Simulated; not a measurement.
Runs of the program on CuWO4. The typed cell holds 12 atoms: a = 4.696 Å, b = 4.874 Å, c = 5.829 Å, α = 88.37°, β = 82.79°, γ = 87.56°.

```tsv
task	level	cutoff (eV)	basis error allowed	gap on the mesh (eV)	pressure (GPa)	largest force (eV/Å)
band structure	r2SCAN	587	0.002 eV/atom	none	0.2	3.12
band structure	LDA	587	0.002 eV/atom	none	-6.1	(a)
band structure	PBEsol	587	0.002 eV/atom	none	-0.1	3.02
single point	PBEsol	633	0.001 eV/atom	none	-0.1	3.02
```

Alike in all rows: potentials or basis all-electron LAPW, scalar-relativistic; no spin polarisation; cell as given; k mesh 6 × 6 × 5; smearing fermi-dirac 0.05 eV.

Fill in the values left out.

(a) 3.00.

Caveats: the run has no spin polarisation; semilocal functionals often make such compounds metallic where correlation or magnetic order opens a gap, which also shifts bond lengths; forces of over 1 eV/Å show positions far from the minimum, so gaps and moduli don't describe the material at rest; spin-orbit coupling is left out, which moves the levels of the heavy elements (some runs).

A k mesh can miss the band edges, and the runs leave out spin-orbit coupling on W.

A gap of «none» marks a metal or a gap under the smearing width.

Runs at the PBE level aren't shown here.

Wall times with 12 atoms in the input: PBEsol band structure, 2.1 min; LDA band structure, 2.1 min; r2SCAN band structure, 2.2 min; PBEsol single point, 2.8 min. They ran on 8 threads of Intel Xeon 6975P-C (Granite Rapids). The times give a sense of scale, and aren't a controlled comparison. The hosts were shared, so the times are rough. The program was a development build.
